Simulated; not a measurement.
## ScB2: distorted cells

Computed with an electronic-structure code, DFT PBEsol, scalar-relativistic, plane waves, PAW.

Plane waves to 420 eV, a k mesh through Γ of 15×15×12 on the computed 3-atom cell and Gaussian smearing (0.10 eV); no spin polarisation.

Reference cell:

```
CELL_PARAMETERS angstrom
3.15000 0.00000 0.00000
-1.57500 2.72798 0.00000
0.00000 0.00000 3.52000
ATOMIC_POSITIONS crystal
Sc 0.00000 0.00000 0.00000
B 0.33333 0.66667 0.50000
B 0.66667 0.33333 0.50000
```

Each variant moves atoms of this cell by the vectors given, if any (Å), and then applies a symmetric strain (tensor components, Cartesian axes). The reference cell isn't relaxed at this level. Energies are per atom at zero smearing, counted from the lowest variant. Pressure is positive in compression.

1. strain (xx yy zz yz xz xy, %) 4.49 4.49 2.99 0.00 0.00 0.00
2. strain (xx yy zz yz xz xy, %) -3.05 -3.05 -1.55 0.00 0.00 0.00
3. strain (xx yy zz yz xz xy, %) -1.37 -1.37 4.63 0.00 0.00 0.00

| result | ΔE (meV/atom) | P (GPa) |
| --- | --- | --- |
| A | 12.3 | -6.36 |
| B | 98.1 | -22.16 |
| C | 0.0 | 12.02 |

(1) Which variant gave which result?

Answers

(1) A is 3, B is 1, C is 2. The pressure falls as the cell grows: from the smallest volume to the largest the variants are 2, 3, 1.

Timing: 3 timed runs behind this (PBEsol single point; inputs of 3 atoms) took 3.5 to 3.8 s of wall time each, on one thread (processor not recorded). The program was a development build.
